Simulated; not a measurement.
# MgSe: reference runs

Aim: a first look at MgSe with PBE, on the cell as given.

Program: an electronic-structure code. These are calculated values, not measurements. Logs are shortened: lines on timing, memory, paths and dates and some standing lists are left out, and cuts for length are marked.

**1. The cell of the first run**

The cell holds a slab with vacuum, 8 atoms: a = 4.199 Å, b = 4.199 Å, c = 26.142 Å, α = 90.00°, β = 90.00°, γ = 120.00°.

**2. Single point, PBE (the (1 1 1) slab of MgSe, cut from the database cell, not relaxed)**

input.yaml reads:

```yaml
crystal:
  lattice:
    - [4.1986978108, 0.0, 0.0]
    - [-2.0993489054, 3.636178967, 0.0]
    - [0.0, 0.0, 26.1417228224]
  atoms:
    - { symbol: Mg, position: [0.3333333333, 0.6666666667, 0.2868976942] }
    - { symbol: Se, position: [0.6666666667, 0.3333333333, 0.3196826643] }
    - { symbol: Mg, position: [0.6666666667, 0.3333333333, 0.4180375747] }
    - { symbol: Se, position: [0.0, 0.0, 0.4508225448] }
    - { symbol: Mg, position: [0.0, 0.0, 0.5491774552] }
    - { symbol: Se, position: [0.3333333333, 0.6666666667, 0.5819624253] }
    - { symbol: Mg, position: [0.3333333333, 0.6666666667, 0.6803173357] }
    - { symbol: Se, position: [0.6666666667, 0.3333333333, 0.7131023058] }
hamiltonian:
  xc: pbe
  pseudopotentials: { kind: paw }
kpoints:
  mp_grid: { grid: [7, 7, 1] }
scf:
  occupations: { method: fermi_dirac, width: 0.05 }
output:
  forces: true
  eigenvalues: true
efield:
  axis: 3
  dipole_correction: true
  ramp_width: 0.04
```

Potentials or basis: built-in PAW.

Command:

```bash
$ dft run input.yaml --threads 4 --pin off --max-ram 11264MiB --backend cpu --events-out ev --progress --plain --runs-dir out
```

What it wrote:

```text
Warning: RAYON_NUM_THREADS=4 ignored (pool sized by the plan → 4); use --threads N
Engine: dft, x86_64-unknown-linux-gnu
Pseudopotentials: kind: paw
Pseudopotential: Mg, paw, valence charge 10, recommended cutoff 420 eV (normal), Mg.paw
Pseudopotential: Se, paw, valence charge 16, recommended cutoff 420 eV (normal), Se.paw
Functional definition: PBE
  parameter kappa = 0.804
  parameter beta = 0.06672455060314922
  exchange = pbe_x(kappa = kappa, mu = beta*pi^2/3)
  correlation = pbe_c(beta = beta)
Crystal: 8 atoms, lattice volume = 399.111 Å³
Basis set: ecut = 420 eV, 7665 PW (Γ), exchange–correlation on 60×60×360 points (8 copies of the dense FFT grid, shifted against one another)
Bands: 63, of which v1, the nominal top of the filled ones, is band 52 counted from 1 (51 counted from 0)
Symmetry: 6 space group operations
Space group: P3m1 (ITA 156), of the structure as read, at distance tolerance 7.4e-5 Å
k-points: 8 of 49 (time reversal used)
Non-local potential: Mg, projectors of the file, l = 0: 3, l = 1: 2, l = 2: 1
Non-local potential: Se, projectors of the file, l = 0: 2, l = 1: 2, l = 2: 3, l = 3: 1
PAW form: soft (Blöchl's): semilocal exchange-correlation on the pseudo side does not see the compensation charge
PAW one-centre angular grid: Mg, 110 points (default); XC on 64 Gauss nodes
PAW one-centre angular grid: Se, 590 points (default); XC on 64 Gauss nodes
Initial density: superposition of atomic densities (neutral atoms: chi_scale 0, normalization atom), corrected by the library's trained network
Initial wavefunctions: pseudopotential atomic-orbital guess
Functional: x = pbe(κ = 0.804, μ = 0.2195149727645171), c = pbe(β = 0.06672455060314922)
SCF iter   1: F=—  HF=-29579.343953 eV  |F-HF|=—  |Δ(HF+E_count)|=         —  Δρ=1.13e-3  dr2=5.00e-2  ethr=1.77e-3  p=-0.326 e·Å  D=-1.48e-1 V/Å  ΔV_dip=3.86 eV  dr2_dipole=3.16e-2  V_vac-E_F(+/−)=6.72/2.86 eV  ⟨swp⟩=9.2  Hψ=2165  notcnv=0  defer=23
efield: sawtooth ramp at fractional position 0.9800 (placed from the atoms, in the widest stretch of the axis that holds none; the zero of the levels goes with the place), width 0.0400; the density the first Hamiltonian is built on has a dipole p = -0.326 e·Å; the dipole correction subtracts the counter field D = -1.48e-1 V/Å, which shifts the + side's vacuum level by +3.86 eV against the − side's; the planar-averaged density in the ramp window peaks in size at 7.7e-5 e/Å³
preconditioner: auto → LDOS  [metal: Δε(μ)=0.110 eV  Ē_g=8.886 eV  σ=0.050 eV  W_gap=0.49  n_scr=84 (ndim 8)  ℏωp=10.5 eV  f_vac=0.460  D(μ)=5.64/eV (n_scr^D=12)  β→1.0]
SCF iter   2: F=—  HF=-29579.342668 eV  |F-HF|=—  |Δ(HF+E_count)|=   1.28e-3  Δρ=8.47e-4  dr2=3.16e-2  ethr=4.81e-5  p=-0.333 e·Å  D=-1.51e-1 V/Å  ΔV_dip=3.95 eV  dr2_dipole=3.01e-2  V_vac-E_F(+/−)=6.79/2.84 eV  ⟨swp⟩=2.4  Hψ=739  notcnv=0  defer=40
SCF iter   3: F=—  HF=-29579.341985 eV  |F-HF|=—  |Δ(HF+E_count)|=   6.83e-4  Δρ=3.86e-4  dr2=2.11e-3  ethr=3.04e-5  p=-0.331 e·Å  D=-1.50e-1 V/Å  ΔV_dip=3.92 eV  dr2_dipole=1.93e-7  V_vac-E_F(+/−)=6.79/2.87 eV  ⟨swp⟩=1.8  Hψ=481  notcnv=0  defer=40
SCF iter   4: F=—  HF=-29579.342021 eV  |F-HF|=—  |Δ(HF+E_count)|=   3.61e-5  Δρ=2.75e-4  dr2=7.72e-4  ethr=2.03e-6  p=-0.328 e·Å  D=-1.49e-1 V/Å  ΔV_dip=3.89 eV  dr2_dipole=1.09e-4  V_vac-E_F(+/−)=6.79/2.90 eV  ⟨swp⟩=2.0  Hψ=608  notcnv=0  defer=40
SCF iter   5: F=—  HF=-29579.341931 eV  |F-HF|=—  |Δ(HF+E_count)|=   9.01e-5  Δρ=9.35e-5  dr2=2.01e-4  ethr=7.43e-7  p=-0.326 e·Å  D=-1.48e-1 V/Å  ΔV_dip=3.87 eV  dr2_dipole=6.70e-5  V_vac-E_F(+/−)=6.79/2.92 eV  ⟨swp⟩=2.0  Hψ=573  notcnv=0  defer=40
SCF iter   6: F=—  HF=-29579.341949 eV  |F-HF|=—  |Δ(HF+E_count)|=   1.86e-5  Δρ=4.43e-5  dr2=4.20e-5  ethr=1.93e-7  p=-0.325 e·Å  D=-1.47e-1 V/Å  ΔV_dip=3.85 eV  dr2_dipole=7.98e-6  V_vac-E_F(+/−)=6.79/2.94 eV  ⟨swp⟩=2.0  Hψ=603  notcnv=0  defer=40
SCF iter   7: F=—  HF=-29579.341791 eV  |F-HF|=—  |Δ(HF+E_count)|=   1.58e-4  Δρ=1.14e-5  dr2=1.10e-5  ethr=4.04e-8  p=-0.324 e·Å  D=-1.47e-1 V/Å  ΔV_dip=3.85 eV  dr2_dipole=8.56e-6  V_vac-E_F(+/−)=6.79/2.94 eV  ⟨swp⟩=2.2  Hψ=820  notcnv=0  defer=40
SCF iter   8: F=—  HF=-29579.341792 eV  |F-HF|=—  |Δ(HF+E_count)|=   4.78e-7  Δρ=5.18e-6  dr2=2.11e-6  ethr=1.06e-8  p=-0.324 e·Å  D=-1.47e-1 V/Å  ΔV_dip=3.84 eV  dr2_dipole=1.84e-6  V_vac-E_F(+/−)=6.79/2.94 eV  ⟨swp⟩=1.5  Hψ=477  notcnv=0  defer=40
SCF iter   9: F=—  HF=-29579.341792 eV  |F-HF|=—  |Δ(HF+E_count)|=   2.03e-7  Δρ=3.11e-6  dr2=2.26e-7  ethr=2.02e-9  p=-0.324 e·Å  D=-1.47e-1 V/Å  ΔV_dip=3.84 eV  dr2_dipole=9.40e-8  V_vac-E_F(+/−)=6.79/2.94 eV  ⟨swp⟩=2.0  Hψ=539  notcnv=0  defer=40
SCF iter  10: F=—  HF=-29579.341792 eV  |F-HF|=—  |Δ(HF+E_count)|=   2.20e-9  Δρ=1.82e-6  dr2=1.02e-7  ethr=9.62e-11  p=-0.324 e·Å  D=-1.47e-1 V/Å  ΔV_dip=3.85 eV  dr2_dipole=4.96e-8  V_vac-E_F(+/−)=6.79/2.94 eV  ⟨swp⟩=17.5  Hψ=2425  notcnv=0
SCF iter  11: F=-29579.341792 eV  HF=-29579.341792 eV  |F-HF|=1.29e-8  |Δ(HF+E_count)|=   1.75e-8  Δρ=1.25e-6  dr2=2.92e-8  ethr=9.62e-11  p=-0.324 e·Å  D=-1.47e-1 V/Å  ΔV_dip=3.85 eV  dr2_dipole=2.60e-9  V_vac-E_F(+/−)=6.79/2.94 eV  ⟨swp⟩=4.5  Hψ=1494  notcnv=0
WARN: efield: at this solve's end the planar-averaged density reaches 1.28e-5 e/Å³ inside the ramp window [0.9417, 0.0583] (bound 1e-5 e/Å³); the window's nearer edge stands 5.98 Å from this solve's nearest atom along the axis. Its work functions, free energy, forces, stress, dipole, levels and responses can be off, and this figure does not tell by how much. A short vacuum, a low `basis.ecutwfc` or `basis.ecutrho_ratio` and negative occupations (`scf.occupations.method`) can put density there. See the manual's quickstart, § The vacuum guard
SCF 1 converged in 11 iterations: F = -29579.341792 eV  dr2 = 2.92e-8
SCF converged after 11 iterations
Free energy (F): -29579.341792 eV
Harris-Foulkes:  -29579.341792 eV  (|F-HF|=1.29e-8)
Internal energy: -29579.291114 eV  (E = F + TS)
E sigma→0 (E₀):  -29579.316453 eV
Entropy (-TS):   -0.050677 eV (-6.335 meV/atom)
Fermi energy:    0.671643 eV
Dipole field:    D = -0.147040 V/Å  (p = -0.324315 e·Å, saw-weighted, corrected)
Work function:   Φ+ = 6.7880 eV   Φ− = 2.9441 eV
Levels:          The Fermi level and band energies are counted from a zero that moves with the ramp; work functions are not
Vacuum region:   at the solve's end the planar-averaged density reaches 1.28e-5 e/Å³ inside the ramp window [0.9417, 0.0583] (bound 1e-5 e/Å³)
--- Per-component energies (eV) ---
  E_band       = -3600.456624
  E_kinetic    = 780.568168
  E_local      = -83742.357900  (includes V_loc(G=0)·N_el)
  E_nonlocal   = -2004.130989
  E_hartree    = 40570.622538
  E_xc         = -534.174242
  E_vxc        = -543.972146  (∫ρ·V_xc dr)
  E_paw        = -8813.310130  (= ΣΔE_a)
  E_vpaw       = 766.661207  (= ΣTr[D̂ρ^β])
  E_aug_tail   = -0.002333  (compensation charges beyond the density's cutoff)
  E_efield     = 0.023844  (sawtooth field / dipole correction)
  E_vefield    = 1.559942  (∫n·V_field dr)
  E_ewald      = 24163.469929
  E_smearing   = -0.050677  (= −TS)
  E_closure    = -0.000000  (closes the sum)
  Σ components = -29579.341792   (vs F -29579.341792, Δ=0.00e0)
--- Forces (eV/Å), atoms counted from 1 ---
  atom   1  Mg     0.00000000    -0.00000000     0.21588456
  atom   2  Se     0.00000000     0.00000000    -0.71988822
  atom   3  Mg     0.00000000    -0.00000000     0.66380504
  atom   4  Se     0.00000000     0.00000000    -0.57678742
  atom   5  Mg    -0.00000000    -0.00000000     0.58549681
  atom   6  Se    -0.00000000     0.00000000    -0.59914260
  atom   7  Mg     0.00000000    -0.00000000     0.48113642
  atom   8  Se     0.00000000     0.00000000    -0.05051838
  max |Σ_I F_I| component: 1.38e-5 eV/Å
--- Band table (eV; the first three rows and the last of 8) ---
  k-point 0: bands = ["-77.0498", "-75.6992", "-74.6508", "-73.6772", "-47.7682", "-47.7682", "-47.7669", "-47.7631", "-47.7631", "-46.6352", "-46.6352", "-46.6302", "-46.6279", "-46.6279", "-45.5983", "-45.5983", "-45.5951", "-45.5921", "-45.5921", "-44.8442", "-44.8442", "-44.8381", "-44.8381", "-44.8378", "-43.8526", "-43.7799", "-43.7799", "-42.4742", "-42.4432", "-42.4432", "-41.4239", "-41.3956", "-41.3956", "-40.4472", "-40.4238", "-40.4238", "-13.6038", "-12.4623", "-11.4190", "-10.3420", "-4.5954", "-3.1097", "-2.4352", "-2.4352", "-1.7727", "-1.3090", "-1.3090", "-0.2640", "-0.2640", "-0.0497", "0.3624", "0.7583", "0.7583", "2.1397", "2.7119", "3.6289", "3.8141", "4.8406", "4.9887", "4.9887", "5.5407", "5.8613", "5.9222"]
  k-point 1: bands = ["-77.0498", "-75.6992", "-74.6508", "-73.6772", "-47.7681", "-47.7681", "-47.7669", "-47.7632", "-47.7631", "-46.6352", "-46.6351", "-46.6302", "-46.6279", "-46.6279", "-45.5983", "-45.5983", "-45.5950", "-45.5921", "-45.5921", "-44.8442", "-44.8442", "-44.8381", "-44.8381", "-44.8377", "-43.8526", "-43.7802", "-43.7800", "-42.4742", "-42.4434", "-42.4432", "-41.4239", "-41.3959", "-41.3957", "-40.4472", "-40.4241", "-40.4239", "-13.5347", "-12.3952", "-11.3520", "-10.2777", "-4.4833", "-3.3398", "-2.8272", "-2.5631", "-2.0519", "-1.5852", "-1.4306", "-0.9258", "-0.3854", "0.1393", "0.3208", "0.4610", "0.6456", "2.6521", "3.3431", "3.7844", "4.3877", "4.5677", "5.0699", "5.4124", "5.4429", "5.6623", "6.0400"]
  k-point 2: bands = ["-77.0498", "-75.6992", "-74.6508", "-73.6772", "-47.7681", "-47.7680", "-47.7668", "-47.7632", "-47.7631", "-46.6351", "-46.6350", "-46.6302", "-46.6279", "-46.6279", "-45.5982", "-45.5982", "-45.5950", "-45.5922", "-45.5921", "-44.8441", "-44.8441", "-44.8381", "-44.8381", "-44.8377", "-43.8525", "-43.7808", "-43.7801", "-42.4741", "-42.4440", "-42.4434", "-41.4238", "-41.3965", "-41.3958", "-40.4471", "-40.4247", "-40.4240", "-13.3700", "-12.2357", "-11.1931", "-10.1256", "-4.3833", "-4.1566", "-3.0581", "-2.8198", "-2.7055", "-1.9364", "-1.6775", "-1.5391", "-0.6771", "-0.6316", "0.4142", "0.4917", "0.8024", "2.6911", "3.4404", "3.9979", "4.4078", "4.7659", "5.0939", "5.5105", "5.7972", "5.8217", "6.1042"]
  k-point 7: bands = ["-77.0498", "-75.6992", "-74.6508", "-73.6771", "-47.7680", "-47.7679", "-47.7668", "-47.7632", "-47.7631", "-46.6350", "-46.6349", "-46.6301", "-46.6280", "-46.6279", "-45.5981", "-45.5980", "-45.5950", "-45.5922", "-45.5921", "-44.8440", "-44.8439", "-44.8381", "-44.8381", "-44.8377", "-43.8525", "-43.7811", "-43.7806", "-42.4741", "-42.4444", "-42.4438", "-41.4238", "-41.3969", "-41.3963", "-40.4471", "-40.4250", "-40.4245", "-13.1693", "-12.0421", "-11.0000", "-9.9418", "-4.7296", "-4.0482", "-3.9599", "-3.0550", "-2.9223", "-2.7057", "-1.9583", "-1.8606", "-1.6041", "-0.8350", "-0.5483", "0.6240", "1.4566", "2.9715", "3.5332", "4.2917", "4.5725", "5.1286", "5.5949", "5.6735", "5.9373", "6.2264", "6.4629"]
```

Wall time 5.9 s (4 threads of AMD EPYC 7R43 (Zen 3), shared host); peak memory 0.89 GiB.

What came out:

| Quantity | Value |
| --- | --- |
| Free energy | -29579.3418 eV |
| Largest force | 0.720 eV/Å |
| Band gap on the k mesh | none (metal or under the smearing width) |
| Work function of the upper face | 6.79 eV |
| Work function of the lower face | 2.94 eV |
| Dipole across the slab | -0.324 e·Å |

Forces on the atoms (eV/Å):
```
Mg   0.000  0.000  0.216
Se   0.000  0.000 -0.720
Mg   0.000  0.000  0.664
Se   0.000  0.000 -0.577
Mg   0.000  0.000  0.585
Se   0.000  0.000 -0.599
Mg   0.000  0.000  0.481
Se   0.000  0.000 -0.051
```

Levels at points of the mesh, in eV from the Fermi level:
```
           k point  band 50  band 51  band 52  band 53  band 54  band 55
(0.00, 0.00, 0.00)    -0.72    -0.31     0.09     0.09     1.47     2.04
```
